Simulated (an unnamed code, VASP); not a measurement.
# Two plane-wave programs on WC

```
CELL_PARAMETERS angstrom
2.92217 0.00000 0.00000
-1.46109 2.53068 0.00000
0.00000 0.00000 2.84657
ATOMIC_POSITIONS crystal
W 0.00000 0.00000 0.00000
C 0.66667 0.33333 0.50000
```

Alike in both runs: functional PBE; k mesh 21 × 21 × 20; occupations gaussian, width 0.1 eV; no spin polarisation.

The unnamed code relaxed the structure, and its values are those at the end. VASP's run is a single point on that final structure, the one shown.

|  | VASP | unnamed code |
| --- | --- | --- |
| version | VASP 6.6.1 | unnamed code |
| potentials or method | VASP PAW PBE potentials, release 64 (W_sv, C) | scalar-relativistic, plane waves, PAW |
| plane-wave cutoff (eV) | 520 | 420 |
| valence electrons in the cell | 18 | 18 |

|  | VASP | unnamed code | unnamed code less VASP |
| --- | --- | --- | --- |
| gap on the k mesh at the Fermi level (eV) | none | none | - |
| pressure (GPa) | 1.1 | 0.0 | -1.05 |

A gap of «none» marks a metal or a gap that the smearing closes.

Spin-orbit coupling is left out, which matters for the levels of W.

Time and hardware:

- unnamed code: 161 s of wall time on 1 thread (processor not recorded), started by `dft run input.yaml --threads 1 --pin off --max-ram 2560MiB --backend cpu --events-out ev --progress --plain --runs-dir out`.

Each time is that of a single run on a host shared with other jobs, which can slow it. The unnamed code's time covers its whole relaxation, of 5 steps. The unnamed code was a development build.
